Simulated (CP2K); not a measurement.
KI, 2 atoms in the cell. Symmetry: Fm-3m, No. 225, cubic system. Conventional cell: a = 7.066 Å, b = 7.066 Å, c = 7.066 Å, α = 90.00°, β = 90.00°, γ = 90.00°. I (site symmetry m-3m) has 6 K at 3.53 Å as nearest neighbours. K (site symmetry m-3m) has 6 I at 3.53 Å as nearest neighbours. 

- Program: CP2K 2026.2
- Task: single point
- Functional: PBE
- Potentials or basis: POTENTIAL_UZH I GTH-PBE-q7, K GTH-PBE-q9; TZVP-MOLOPT-PBE-GTH basis
- Density cutoff: 6123 eV
- k mesh: 7 × 7 × 7
- Occupations: gaussian, width 0.1 eV
- Spin: no spin polarisation
- SCF solver: diagonalisation with k points
- Quickstep method: GPW
- EPS_DEFAULT: 1.0E-10
- EPS_SCF: 1.0E-6
- MAX_SCF: 100
- SCF_GUESS: ATOMIC
- k points reduced by the point group: yes
- Mesh centred on Gamma: yes
- CHOLESKY: OFF
- EPS_EIGVAL: 1.0E-7
- MIXING METHOD: BROYDEN_MIXING
- MIXING ALPHA: 0.4
- NBUFFER: 8
- NGRIDS: 5
- Basis sets: I TZVP-MOLOPT-PBE-GTH-q7, K TZVP-MOLOPT-PBE-GTH-q9
- Potentials: I GTH-PBE-q7 of POTENTIAL_UZH, K GTH-PBE-q9 of POTENTIAL_UZH
- ADDED_MOS: [10]
- REL_CUTOFF (Ry): 60 Ry
- MIXING BETA (1/bohr): 1.5 1/bohr
- CUTOFF of the grids: 450 Ry

Potentials or basis: POTENTIAL_UZH I GTH-PBE-q7, K GTH-PBE-q9; TZVP-MOLOPT-PBE-GTH basis.

The run is started by

```bash
$ OMP_NUM_THREADS=1 cp2k.psmp -i ki_scf.inp -o ki_scf.out
```

Hardware: 1 thread of Arm Neoverse V2, with other jobs on the host.

Task: How long does it take, and how much memory?

Result: It took 25 s on 1 thread of Arm Neoverse V2 (shared host), peak memory 0.34 GiB. Counts: scf iterations 14, k points 20, basis 35, bands 18, force evaluations 1.
